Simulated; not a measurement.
Input and command of a calculation (plane waves; scalar-relativistic PAW potentials unless the input names others):

```yaml
crystal:
  lattice:
    - [0.0, 2.0375000176, 2.0375000176]
    - [2.0375000176, 0.0, 2.0375000176]
    - [2.0375000176, 2.0375000176, 0.0]
  atoms:
    - { symbol: V, position: [0.0, 0.0, 0.0] }
    - { symbol: "N", position: [0.5, 0.5, 0.5] }
basis:
  ecutwfc: 420
kpoints:
  mp_grid: { grid: [18, 18, 18] }
hamiltonian:
  xc: pbe
scf:
  occupations: { method: gaussian, width: 2.0 }
  max_iter: 75
output:
  forces: true
  eigenvalues: true
  stress: true
```

```bash
dft run input.yaml --threads 1 --pin off --max-ram 2560MiB --backend cpu --events-out ev --progress --plain --runs-dir out
```

Abridged log:
```
Basis set: ecut = 420 eV, 331 PW (Γ), exchange–correlation on 40×40×40 points (8 copies of the dense FFT grid, shifted against one another)
Bands: 15, of which v1, the nominal top of the filled ones, is band 9 counted from 1 (8 counted from 0)
Symmetry: 48 space group operations
k-points: 195 of 5832
SCF iter   1: F=—  HF=-3299.803887 eV  |F-HF|=—  |Δ(HF+E_count)|=         —  Δρ=1.88e-2  dr2=5.52e-2  ethr=1.77e-3  ⟨swp⟩=3.3  Hψ=10722  notcnv=0
SCF iter   2: F=—  HF=-3299.795397 eV  |F-HF|=—  |Δ(HF+E_count)|=   8.49e-3  Δρ=1.14e-2  dr2=2.30e-2  ethr=3.07e-4  ⟨swp⟩=1.0  Hψ=4485  notcnv=0
SCF iter   3: F=—  HF=-3299.790716 eV  |F-HF|=—  |Δ(HF+E_count)|=   4.68e-3  Δρ=1.74e-3  dr2=5.25e-4  ethr=1.28e-4  ⟨swp⟩=1.5  Hψ=3095  notcnv=0
SCF iter   4: F=—  HF=-3299.790601 eV  |F-HF|=—  |Δ(HF+E_count)|=   1.15e-4  Δρ=1.44e-4  dr2=1.25e-6  ethr=2.92e-6  ⟨swp⟩=2.9  Hψ=5012  notcnv=0
SCF iter   5: F=—  HF=-3299.790612 eV  |F-HF|=—  |Δ(HF+E_count)|=   1.10e-5  Δρ=1.97e-5  dr2=2.70e-8  ethr=6.97e-9  ⟨swp⟩=2.1  Hψ=5405  notcnv=0
SCF iter   6: F=-3299.790612 eV  HF=-3299.790612 eV  |F-HF|=1.36e-10  |Δ(HF+E_count)|=   1.40e-8  Δρ=1.46e-6  dr2=3.04e-10  ethr=1.50e-10  ⟨swp⟩=2.0  Hψ=8529  notcnv=0
the search or the solves at the SCF's close seem to have found levels that the self-consistency loop had missed (the run counts 1). By its estimate they hold under 1e-12 electrons; where the run keeps them, the occupations were computed again with them
SCF 1 converged in 6 iterations: F = -3299.790612 eV  dr2 = 3.04e-10
SCF converged after 6 iterations
Free energy (F): -3299.790612 eV
Harris-Foulkes:  -3299.790612 eV  (|F-HF|=1.36e-10)
Internal energy: -3297.231937 eV  (E = F + TS)
E sigma→0 (E₀):  -3298.511275 eV
Entropy (-TS):   -2.558675 eV (-1279.337 meV/atom)
Fermi energy:    18.879526 eV
--- Forces (eV/Å), atoms counted from 1 ---
  atom   1  V      0.00000000     0.00000000     0.00000000
  atom   2  N      0.00000000     0.00000000     0.00000000
--- Stress (GPa, compression-positive) ---
       26.644277       0.000000       0.000000
        0.000000      26.644277       0.000000
        0.000000       0.000000      26.644277
  P = ⅓ Tr σ = 26.6443 GPa (266.443 kbar)
```

**Question.** Find the fault.

**Answer.** The fault is a smearing of electronvolts (scf.occupations: {"method": "gaussian", "width": 0.1} → {"method": "gaussian", "width": 2.0}, the first being the value of the sound run). Setting it back cures it. The run converged all the same, with an energy at zero smearing 86.30 meV/atom below the reference's, pressure 26.64 GPa, largest force 0.000 eV/Å, no gap on the mesh, so convergence alone doesn't show that an input is right. A reference run from the same start on usual settings converged with pressure 10.19 GPa, largest force 0.000 eV/Å, no gap on the mesh.

Time: 3.5 s on 1 thread of Arm Neoverse V1 (shared host), peak memory 0.32 GiB.